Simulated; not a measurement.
# InP: levels at named points

Aim: the gap, band edges and levels at named points of InP.

The COD entry's cell or inner coordinates are ideal or old and differ from later refinements, so a difference from it is no clean test against experiment.

Computed with the unnamed code (DFT PBEsol, scalar-relativistic, plane waves, PAW, unless a step's input says otherwise).

That is the level of the relaxation; later steps name their own.

2 further runs of the same task are left out: 2 set aside as unsound or not needed.

**Experimental background.**

From a printed reference work, data compilation, for a bulk crystal of InP at 1.6 K: band gap 1.4236 eV (direct).

The results are compared with them further down.

## (1) The system as given

The structure is cubic, space group F-43m (No. 216). Conventional cell: a = 5.878 Å, b = 5.878 Å, c = 5.878 Å, α = 90.00°, β = 90.00°, γ = 90.00°. Around In (site symmetry -43m) lie 4 P at 2.55 Å. P (site symmetry -43m) is surrounded by 4 In at 2.55 Å.

As a file:

```
CELL_PARAMETERS angstrom
0.00000 2.93909 2.93909
2.93909 0.00000 2.93909
2.93909 2.93909 0.00000
ATOMIC_POSITIONS crystal
In 0.00000 0.00000 0.00000
P 0.25000 0.25000 0.25000
```

This cell was relaxed beforehand with the same method: volume 25.39 Å³/atom, gap on the mesh 0.57 eV.

## (2) Band edges over the whole zone

The input, input.yaml:

```yaml
crystal:
  lattice:
    - [0.0, 2.9390910341, 2.9390910341]
    - [2.9390910341, 0.0, 2.9390910341]
    - [2.9390910341, 2.9390910341, 0.0]
  atoms:
    - { symbol: In, position: [0.0, 0.0, 0.0] }
    - { symbol: P, position: [0.25, 0.25, 0.25] }
basis:
  ecutwfc: 420
kpoints:
  mp_grid: { grid: [10, 10, 10] }
  band_path: { path: [VBM, CBM], npoints: 2 }
hamiltonian:
  xc: pbesol
scf:
  occupations: { method: gaussian, width: 0.02 }
output:
  forces: true
  stress: true
  eigenvalues: true
```

The run is started by

```bash
$ dft run input.yaml --threads 2 --pin off --max-ram 5120MiB --backend cpu --events-out ev --progress --plain --runs-dir out
```

The log of the run, cut to the lines that bear on the results:

```text
Warning: RAYON_NUM_THREADS=2 ignored (pool sized by the plan → 2); use --threads N
[...]
Pseudopotentials: kind: paw
Pseudopotential: In, paw, valence charge 13, recommended cutoff 420 eV (normal), In.paw
Pseudopotential: P, paw, valence charge 5, recommended cutoff 420 eV (normal), P.paw
Functional definition: PBEsol
[...]
Crystal: 2 atoms, lattice volume = 50.777 Å³
Basis set: ecut = 420 eV, 965 PW (Γ), exchange–correlation on 60×60×60 points (8 copies of the dense FFT grid, shifted against one another)
Bands: 13, of which v1, the nominal top of the filled ones, is band 9 counted from 1 (8 counted from 0)
Symmetry: 24 space group operations
Space group: F-43m (ITA 216), of the structure as read, at distance tolerance 3.7e-5 Å
k-points: 47 of 1000 (time reversal used)
[...]
SCF iter   1: F=—  HF=-6265.876874 eV  |F-HF|=—  |Δ(HF+E_count)|=         —  Δρ=5.44e-3  dr2=2.69e-2  ethr=1.77e-3  ⟨swp⟩=6.7  Hψ=4254  notcnv=0
[...]
SCF iter   6: F=-6265.866989 eV  HF=-6265.866989 eV  |F-HF|=3.48e-9  |Δ(HF+E_count)|=   2.85e-7  Δρ=4.36e-6  dr2=7.72e-9  ethr=5.56e-10  ⟨swp⟩=5.0  Hψ=3282  notcnv=0
[...]
NSCF: frozen V_eff on 16 k-points
NSCF: frozen V_eff on 16 k-points
NSCF: frozen V_eff on 16 k-points
NSCF: frozen V_eff on 1 k-points
NSCF: frozen V_eff on 3 k-points
NSCF: frozen V_eff on 2 k-points
NSCF: frozen V_eff on 2 k-points
NSCF: frozen V_eff on 2 k-points
NSCF: frozen V_eff on 2 k-points
NSCF: frozen V_eff on 2 k-points
NSCF: frozen V_eff on 3 k-points
SCF converged after 6 iterations
Free energy (F): -6265.866989 eV
[...]
E sigma→0 (E₀):  -6265.866989 eV
Fermi energy:    7.066792 eV
[...]
--- Forces (eV/Å), atoms counted from 1 ---
  atom   1  In     0.00000000    -0.00000000     0.00000000
  atom   2  P     -0.00000000     0.00000000    -0.00000000
[...]
--- Stress (GPa, compression-positive) ---
        0.006656       0.000000      -0.000000
        0.000000       0.006656       0.000000
       -0.000000       0.000000       0.006656
  P = ⅓ Tr σ = 0.0067 GPa (0.067 kbar)
--- Band table (eV; the first three rows and the last of 47) ---
  k-point 0: bands = ["-7.3589", "-7.3589", "-7.3589", "-7.2078", "-7.2078", "-4.7035", "6.7816", "6.7816", "6.7816", "7.3513", "10.7941", "10.7941", "10.7941"]
[...]
```

Run time: 9.9 s. Hardware: 2 threads of AMD EPYC, shared host; peak memory 0.39 GiB.

## (3) The run at PBEsol on the hybrid's mesh

Edit input.yaml of step 2 so:

```diff
@@ -11,4 +11,12 @@
 kpoints:
-  mp_grid: { grid: [10, 10, 10] }
-  band_path: { path: [VBM, CBM], npoints: 2 }
+  mp_grid: { grid: [6, 6, 6] }
+  band_path:
+    path:
+      - [0.0, 0.0, 0.0]
+      - [-0.5, -0.5, 0.0]
+      - [-0.375, -0.375, 0.25]
+      - [-0.375, 0.0, 0.375]
+      - [0.0, 0.0, 0.5]
+      - [-0.5, -0.25, 0.25]
+    npoints: 1
 hamiltonian:
@@ -17,2 +25,3 @@
   occupations: { method: gaussian, width: 0.02 }
+  n_extra_bands: 4
 output:
```

The run is started by

```bash
$ dft run input.yaml --threads 2 --pin off --max-ram 5120MiB --backend cpu --events-out ev --progress --plain --runs-dir out
```

The log of the run:

```text
Warning: RAYON_NUM_THREADS=2 ignored (pool sized by the plan → 2); use --threads N
scf.n_extra_bands = 4 over 9 filled bands (N_el = 18.0): the run solves 13 bands
Engine: dft, x86_64-unknown-linux-gnu
Pseudopotentials: kind: paw
Pseudopotential: In, paw, valence charge 13, recommended cutoff 420 eV (normal), In.paw
Pseudopotential: P, paw, valence charge 5, recommended cutoff 420 eV (normal), P.paw
Functional definition: PBEsol
  exchange = pbesol_x
  correlation = pbesol_c
Crystal: 2 atoms, lattice volume = 50.777 Å³
Basis set: ecut = 420 eV, 965 PW (Γ), exchange–correlation on 60×60×60 points (8 copies of the dense FFT grid, shifted against one another)
Bands: 13, of which v1, the nominal top of the filled ones, is band 9 counted from 1 (8 counted from 0)
Symmetry: 24 space group operations
Space group: F-43m (ITA 216), of the structure as read, at distance tolerance 3.7e-5 Å
k-points: 16 of 216 (time reversal used)
Non-local potential: In, projectors of the file, l = 0: 2, l = 1: 2, l = 2: 2, l = 3: 2
Non-local potential: P, projectors of the file, l = 0: 2, l = 1: 2, l = 2: 2
PAW form: soft (Blöchl's): semilocal exchange-correlation on the pseudo side does not see the compensation charge
PAW frozen core: In, regenerated for the run's functional, and the local potential with it (the file was generated under x = pbe(κ = 0.804, μ = 0.2195149727645171), c = pbe(β = 0.06672455060314922))
PAW frozen core: P, regenerated for the run's functional, and the local potential with it (the file was generated under x = pbe(κ = 0.804, μ = 0.2195149727645171), c = pbe(β = 0.06672455060314922))
PAW one-centre angular grid: In, 590 points (default); XC on 64 Gauss nodes
PAW one-centre angular grid: P, 110 points (default); XC on 64 Gauss nodes
Initial density: superposition of atomic densities (neutral atoms: chi_scale 0, normalization atom), corrected by the library's trained network
Initial wavefunctions: pseudopotential atomic-orbital guess
Functional: x = pbesol(κ = 0.804, μ = 0.12345679012345678), c = pbesol(β = 0.046)
SCF iter   1: F=—  HF=-6265.862389 eV  |F-HF|=—  |Δ(HF+E_count)|=         —  Δρ=5.10e-3  dr2=2.36e-2  ethr=1.77e-3  ⟨swp⟩=6.8  Hψ=1435  notcnv=0
preconditioner: auto → none  [insulator: Δε(μ)=0.525 eV  Ē_g=14.595 eV  σ=0.020 eV  W_gap=1.00  n_scr=14 (ndim 8)  ℏωp=22.1 eV  f_vac=0.021  D(μ)=0.00/eV (n_scr^D=0)  ε∞_Penn≈3.3]
SCF iter   2: F=—  HF=-6265.853677 eV  |F-HF|=—  |Δ(HF+E_count)|=   8.71e-3  Δρ=1.75e-3  dr2=1.43e-3  ethr=1.31e-4  ⟨swp⟩=3.2  Hψ=497  notcnv=0
SCF iter   3: F=—  HF=-6265.853301 eV  |F-HF|=—  |Δ(HF+E_count)|=   3.76e-4  Δρ=4.81e-4  dr2=1.42e-4  ethr=7.93e-6  ⟨swp⟩=2.1  Hψ=417  notcnv=0
SCF iter   4: F=—  HF=-6265.853315 eV  |F-HF|=—  |Δ(HF+E_count)|=   1.46e-5  Δρ=2.25e-4  dr2=2.60e-5  ethr=7.86e-7  ⟨swp⟩=2.1  Hψ=243  notcnv=0
SCF iter   5: F=—  HF=-6265.853331 eV  |F-HF|=—  |Δ(HF+E_count)|=   1.57e-5  Δρ=4.21e-5  dr2=1.32e-6  ethr=1.44e-7  ⟨swp⟩=2.2  Hψ=251  notcnv=0
SCF iter   6: F=-6265.853331 eV  HF=-6265.853331 eV  |F-HF|=3.12e-9  |Δ(HF+E_count)|=   2.06e-7  Δρ=3.77e-6  dr2=6.41e-9  ethr=5.56e-10  ⟨swp⟩=4.9  Hψ=1117  notcnv=0
SCF 1 converged in 6 iterations: F = -6265.853331 eV  dr2 = 6.41e-9
NSCF: frozen V_eff on 6 k-points
SCF converged after 6 iterations
Free energy (F): -6265.853331 eV
Harris-Foulkes:  -6265.853331 eV  (|F-HF|=3.12e-9)
Internal energy: -6265.853331 eV  (E = F + TS)
E sigma→0 (E₀):  -6265.853331 eV
Fermi energy:    7.073201 eV
--- Per-component energies (eV) ---
  E_band       = -55.481839
  E_kinetic    = 313.424807
  E_local      = -1404.403479  (includes V_loc(G=0)·N_el)
  E_nonlocal   = 402.773251
  E_hartree    = 552.321519
  E_xc         = -274.036644
  E_vxc        = -160.070707  (∫ρ·V_xc dr)
  E_paw        = -4639.074685  (= ΣΔE_a)
  E_vpaw       = -311.848071  (= ΣTr[D̂ρ^β])
  E_aug_tail   = 0.000029  (compensation charges beyond the density's cutoff)
  E_ewald      = -1217.140127
  E_core_change = 0.281999  (= ΣΔE_core)
  E_smearing   = -0.000000  (= −TS)
  E_closure    = 0.000000  (closes the sum)
  Σ components = -6265.853331   (vs F -6265.853331, Δ=0.00e0)
--- Forces (eV/Å), atoms counted from 1 ---
  atom   1  In     0.00000000    -0.00000000    -0.00000000
  atom   2  P     -0.00000000     0.00000000     0.00000000
  max |Σ_I F_I| component: 1.11e-16 eV/Å
--- Stress (GPa, compression-positive) ---
       -0.002138      -0.000000      -0.000000
        0.000000      -0.002138       0.000000
       -0.000000       0.000000      -0.002138
  P = ⅓ Tr σ = -0.0021 GPa (-0.021 kbar)
--- Band table (eV; the first three rows and the last of 16) ---
  k-point 0: bands = ["-7.3604", "-7.3604", "-7.3604", "-7.2097", "-7.2097", "-4.6967", "6.7895", "6.7895", "6.7895", "7.3561", "10.7962", "10.7962", "10.7962"]
  k-point 1: bands = ["-7.3917", "-7.3481", "-7.3481", "-7.2093", "-7.2093", "-4.3851", "4.5727", "6.4837", "6.4837", "8.4782", "11.1763", "11.2355", "11.2355"]
  k-point 2: bands = ["-7.4497", "-7.3286", "-7.3286", "-7.2031", "-7.2031", "-3.5795", "2.1999", "6.0116", "6.0116", "8.3246", "11.5734", "11.5734", "12.9209"]
  k-point 15: bands = ["-7.5184", "-7.2894", "-7.2653", "-7.2382", "-7.1883", "-2.2635", "1.1208", "3.9719", "3.9933", "9.9629", "10.3220", "13.4640", "13.7362"]
```

Run time: 3 s. Hardware: 2 threads of AMD EPYC, shared host; peak memory 0.35 GiB.

Levels at named points, in eV from the top of the last band filled by count:

| point | band 7 | band 8 | band 9 | band 10 | band 11 | band 12 |
| --- | --- | --- | --- | --- | --- | --- |
| Γ | 0.00 | 0.00 | 0.00 | 0.57 | 4.01 | 4.01 |
| X | -5.78 | -2.32 | -2.32 | 1.64 | 2.16 | 9.03 |
| U | -5.63 | -3.32 | -1.94 | 2.25 | 4.30 | 7.39 |
| K | -5.63 | -3.32 | -1.94 | 2.25 | 4.30 | 7.39 |
| L | -5.75 | -0.97 | -0.97 | 1.38 | 4.72 | 4.72 |
| W | -5.63 | -2.97 | -2.93 | 4.19 | 4.30 | 5.44 |

## (4) The run at HSE06

Edit input.yaml of step 3 so:

```diff
@@ -22,9 +22,7 @@
 hamiltonian:
-  xc: pbesol
+  xc: hse06
 scf:
-  occupations: { method: gaussian, width: 0.02 }
+  occupations: { method: fixed }
   n_extra_bands: 4
 output:
-  forces: true
-  stress: true
   eigenvalues: true
```

The run is started by

```bash
$ dft run input.yaml --threads 2 --pin off --max-ram 5120MiB --backend cpu --events-out ev --progress --plain --runs-dir out
```

The log of the run:

```text
Warning: RAYON_NUM_THREADS=2 ignored (pool sized by the plan → 2); use --threads N
scf.n_extra_bands = 4 over 9 filled bands (N_el = 18.0): the run solves 13 bands
Engine: dft, x86_64-unknown-linux-gnu
Pseudopotentials: kind: paw
Pseudopotential: In, paw, valence charge 13, recommended cutoff 420 eV (normal), In.paw
Pseudopotential: P, paw, valence charge 5, recommended cutoff 420 eV (normal), P.paw
Functional definition: HSE06
  parameter a = 0.25
  parameter omega = 0.11/bohr
  exchange = pbe_x - a*pbe_x_sr(omega) + a*exact_x_sr(omega)
  correlation = pbe_c
davidson cushion auto → on  (no smearing: the cushion is to keep the highest requested band from converging to the state above it; pin scf.eigensolver.cushion to override)
Crystal: 2 atoms, lattice volume = 50.777 Å³
Basis set: ecut = 420 eV, 965 PW (Γ)
Bands: 13, of which v1, the nominal top of the filled ones, is band 9 counted from 1 (8 counted from 0)
Symmetry: 24 space group operations
Space group: F-43m (ITA 216), of the structure as read, at distance tolerance 3.7e-5 Å
k-points: 16 of 216 (time reversal used)
Non-local potential: In, projectors of the file, l = 0: 2, l = 1: 2, l = 2: 2, l = 3: 2
Non-local potential: P, projectors of the file, l = 0: 2, l = 1: 2, l = 2: 2
PAW form: soft (Blöchl's): semilocal exchange-correlation on the pseudo side does not see the compensation charge
PAW frozen core: In, regenerated for the run's functional, and the local potential with it (the file was generated under x = pbe(κ = 0.804, μ = 0.2195149727645171), c = pbe(β = 0.06672455060314922))
PAW frozen core: P, regenerated for the run's functional, and the local potential with it (the file was generated under x = pbe(κ = 0.804, μ = 0.2195149727645171), c = pbe(β = 0.06672455060314922))
PAW one-centre angular grid: In, 590 points (default); XC on 64 Gauss nodes
PAW one-centre angular grid: P, 110 points (default); XC on 64 Gauss nodes
Initial density: superposition of atomic densities (neutral atoms: chi_scale 0, normalization atom), corrected by the library's trained network
Initial wavefunctions: pseudopotential atomic-orbital guess
Functional: x = pbe(κ = 0.804, μ = 0.2195149727645171), c = pbe(β = 0.06672455060314922), warm-up for x = pbe(κ = 0.804, μ = 0.2195149727645171) + 0.25 (exact − pbe) at short range (hse, ω = 0.20786987370883472 Å⁻¹), c = pbe(β = 0.06672455060314922); HSE06 as pw.x's `hse` composes it (authors' and Libxc's form: `xc: wpbeh`)
SCF iter   1: F=—  HF=-6353.978238 eV  |F-HF|=—  |Δ(HF+E_count)|=         —  Δρ=2.07e-3  dr2=4.63e-3  ethr=1.77e-3  ⟨swp⟩=8.0  Hψ=1062  notcnv=0
preconditioner: auto → none  [insulator: Δε(μ)=0.654 eV  Ē_g=14.740 eV  n_scr=14 (ndim 8)  ℏωp=22.1 eV  f_vac=0.021]
iter 2 solved again at ethr=1.24e-6 eV; its pass at ethr=2.57e-5 eV (dr2=2.23e-4 eV) is discarded
SCF iter   2: F=—  HF=-6353.977522 eV  |F-HF|=—  |Δ(HF+E_count)|=   7.16e-4  Δρ=5.32e-4  dr2=2.28e-4  ethr=1.24e-6  ⟨swp⟩=3.1  Hψ=1247  notcnv=0
SCF iter   3: F=-6353.977542 eV  HF=-6353.977513 eV  |F-HF|=2.96e-5  |Δ(HF+E_count)|=   9.75e-6  Δρ=1.94e-4  dr2=2.55e-5  ethr=1.24e-6  ⟨swp⟩=3.0  Hψ=551  notcnv=0
SCF 1 stopped early in 3 iterations: F = -6353.977542 eV  dr2 = 2.55e-5
Initial density: handed on by an earlier stage of this run
Initial wavefunctions: those handed on with the density
Functional: x = pbe(κ = 0.804, μ = 0.2195149727645171) + 0.25 (exact − pbe) at short range (hse, ω = 0.20786987370883472 Å⁻¹), c = pbe(β = 0.06672455060314922); HSE06 as pw.x's `hse` composes it (authors' and Libxc's form: `xc: wpbeh`)
Exchange kernel: α = 0.2500, screened, ω = 0.2079 Å⁻¹, Wigner–Seitz truncation, v(0) = 1046.7653 eV·Å³, q-mesh 6×6×6, nearest image of the exchange supercell L = 24.94 Å, pair-density grid 18×18×18, without the augmentation charges, whose exchange is taken in its separable form by FFT convolution over the k-point mesh (sized by the pseudopotential files, 24×24×24 at the most), smooth part of the exact exchange by density-matrix convolution
Frozen-core exchange: fock
SCF iter   1: F=—  HF=-6358.501533 eV  |F-HF|=—  |Δ(HF+E_count)|=         —  Δρ=5.33e-3  dr2=8.71e-3  ethr=1.42e-6  ⟨swp⟩=7.3  Hψ=1229  notcnv=0
preconditioner: auto → none  [insulator: Δε(μ)=1.385 eV  Ē_g=16.772 eV  n_scr=14 (ndim 8)  ℏωp=22.1 eV  f_vac=0.019]
SCF iter   2: F=—  HF=-6358.499440 eV  |F-HF|=—  |Δ(HF+E_count)|=   2.09e-3  Δρ=1.65e-3  dr2=1.52e-3  ethr=1.42e-6  ⟨swp⟩=4.0  Hψ=859  notcnv=0
SCF iter   3: F=—  HF=-6358.504567 eV  |F-HF|=—  |Δ(HF+E_count)|=   5.13e-3  Δρ=1.16e-3  dr2=4.03e-4  ethr=1.42e-6  ⟨swp⟩=4.1  Hψ=861  notcnv=0
SCF iter   4: F=—  HF=-6358.504484 eV  |F-HF|=—  |Δ(HF+E_count)|=   8.24e-5  Δρ=1.96e-4  dr2=2.13e-5  ethr=1.42e-6  ⟨swp⟩=2.2  Hψ=485  notcnv=0
SCF iter   5: F=-6358.504548 eV  HF=-6358.504549 eV  |F-HF|=8.95e-7  |Δ(HF+E_count)|=   6.50e-5  Δρ=1.04e-4  dr2=3.34e-6  ethr=7.71e-8  ⟨swp⟩=4.2  Hψ=703  notcnv=0
SCF 2 stopped early in 5 iterations: F = -6358.504548 eV  dr2 = 3.34e-6
hybrid outer 1: dexx = +5.870e-3 eV, tail = 1.37e-5 eV
Exchange kernel: α = 0.2500, screened, ω = 0.2079 Å⁻¹, Wigner–Seitz truncation, v(0) = 1046.7653 eV·Å³, q-mesh 6×6×6, nearest image of the exchange supercell L = 24.94 Å, pair-density grid 18×18×18, without the augmentation charges, whose exchange is taken in its separable form by FFT convolution over the k-point mesh (sized by the pseudopotential files, 24×24×24 at the most), smooth part of the exact exchange by density-matrix convolution
Frozen-core exchange: fock
SCF iter   1: F=—  HF=-6358.504438 eV  |F-HF|=—  |Δ(HF+E_count)|=         —  Δρ=4.10e-5  dr2=5.72e-7  ethr=3.80e-7  ⟨swp⟩=2.6  Hψ=493  notcnv=0
preconditioner: auto → none  [insulator: Δε(μ)=1.449 eV  Ē_g=16.738 eV  n_scr=14 (ndim 8)  ℏωp=22.1 eV  f_vac=0.017]
iter 2 solved again at ethr=2.29e-10 eV; its pass at ethr=2.94e-9 eV (dr2=4.11e-8 eV) is discarded
SCF iter   2: F=-6358.504438 eV  HF=-6358.504438 eV  |F-HF|=8.34e-9  |Δ(HF+E_count)|=   1.40e-7  Δρ=1.34e-5  dr2=7.48e-8  ethr=2.29e-10  ⟨swp⟩=2.1  Hψ=1321  notcnv=0
SCF 3 converged in 2 iterations: F = -6358.504438 eV  dr2 = 7.48e-8
hybrid outer 2: dexx = +1.557e-7 eV, tail = 1.58e-7 eV, Δε = 1.66e-3 eV (about 2.91e-4 eV left of the loop's levels)
the search or the solves at the SCF's close seem to have found levels that the self-consistency loop had missed (the run counts 1). By its estimate they hold under 1e-12 electrons; where the run keeps them, the occupations were computed again with them
NSCF: frozen V_eff on 6 k-points
hybrid SCF converged: 2 outer / 7 inner (+3 warm-up), last move |dexx| = 1.56e-7 eV, tail = 1.58e-7 eV
Stability not checked: this state was not tested for a lower state beside it, because the functional holds exact exchange (a hybrid, or Hartree-Fock), whose exchange loop this test does not read (fock_operator; see scf.lower_state_search)
Free energy (F): -6358.504438 eV
Frozen-core exchange: fock
Harris-Foulkes:  -6358.504438 eV  (|F-HF|=8.34e-9)
Internal energy: -6358.504438 eV  (E = F + TS)
E sigma→0 (E₀):  -6358.504438 eV
Fermi energy:    6.469876 eV
--- Per-component energies (eV) ---
  E_band       = -82.110886
  E_kinetic    = 313.518839
  E_local      = -1404.517428  (includes V_loc(G=0)·N_el)
  E_nonlocal   = 401.210673
  E_hartree    = 555.370135
  E_xc         = -220.713138
  E_vxc        = -128.308347  (∫ρ·V_xc dr)
  E_exx        = -40.468026  (= α·E_x^exact, valence–valence)
  E_paw        = -4746.200973  (= ΣΔE_a)
  E_vpaw       = -293.816358  (= ΣTr[D̂ρ^β])
  E_aug_tail   = 0.000030  (compensation charges beyond the density's cutoff)
  E_ewald      = -1217.140127
  E_core_change = 0.435577  (= ΣΔE_core)
  E_smearing   = -0.000000  (= −TS)
  E_closure    = -0.000000  (closes the sum)
  Σ components = -6358.504438   (vs F -6358.504438, Δ=0.00e0)
--- Band table (eV; the first three rows and the last of 16) ---
  k-point 0: bands = ["-9.4440", "-9.4440", "-9.4440", "-9.2831", "-9.2831", "-6.2046", "6.4699", "6.4699", "6.4699", "7.9188", "11.3832", "11.3832", "11.3832"]
  k-point 1: bands = ["-9.4728", "-9.4317", "-9.4317", "-9.2828", "-9.2828", "-5.8693", "4.2055", "6.1470", "6.1470", "9.0168", "11.7890", "11.8520", "11.8520"]
  k-point 2: bands = ["-9.5272", "-9.4116", "-9.4116", "-9.2773", "-9.2773", "-5.0032", "1.5549", "5.6358", "5.6358", "8.8726", "12.1960", "12.1960", "13.6881"]
  k-point 15: bands = ["-9.5964", "-9.3718", "-9.3474", "-9.3118", "-9.2630", "-3.6014", "0.4014", "3.4392", "3.4925", "10.4503", "10.9411", "14.2395", "14.5128"]
```

Run time: 2.3 min. Hardware: 2 threads of AMD EPYC, shared host; peak memory 1.6 GiB.

Levels at named points, in eV from the top of the last band filled by count:

| point | band 7 | band 8 | band 9 | band 10 | band 11 | band 12 |
| --- | --- | --- | --- | --- | --- | --- |
| Γ | 0.00 | 0.00 | 0.00 | 1.45 | 4.91 | 4.91 |
| X | -6.20 | -2.51 | -2.51 | 2.38 | 2.99 | 10.35 |
| U | -6.03 | -3.56 | -2.09 | 3.05 | 5.26 | 8.51 |
| K | -6.03 | -3.56 | -2.09 | 3.05 | 5.26 | 8.51 |
| L | -6.20 | -1.05 | -1.05 | 2.23 | 5.65 | 5.65 |
| W | -6.02 | -3.19 | -3.11 | 5.04 | 5.36 | 6.48 |

## (5) The ladder

| level | k mesh | gap (eV) | least direct gap (eV) | top at | bottom at | CPU time (s) |
| --- | --- | --- | --- | --- | --- | --- |
| PBEsol on the hybrid's mesh | 6×6×6 | 0.57 | 0.57 | Γ | Γ | 4.2 |
| HSE06 | 6×6×6 | 1.45 | 1.45 | Γ | Γ | 220 |

Gaps are by band count over the mesh and the named points; a gap of 0 means that the bands overlap or touch.

## (6) Outcome

| quantity | value |
| --- | --- |
| gap, HSE06 | 1.45 eV, direct |

**Reading.** At HSE06 the gap is 1.45 eV, from Γ to Γ. A measured gap of InP is 1.4236 eV (direct; 1.6 K; a printed reference work, data compilation); the calculated 1.45 eV misses it by +0.03 eV. That is HSE06, the nearest rung, at the geometry relaxed with PBEsol, without temperature or excitons.
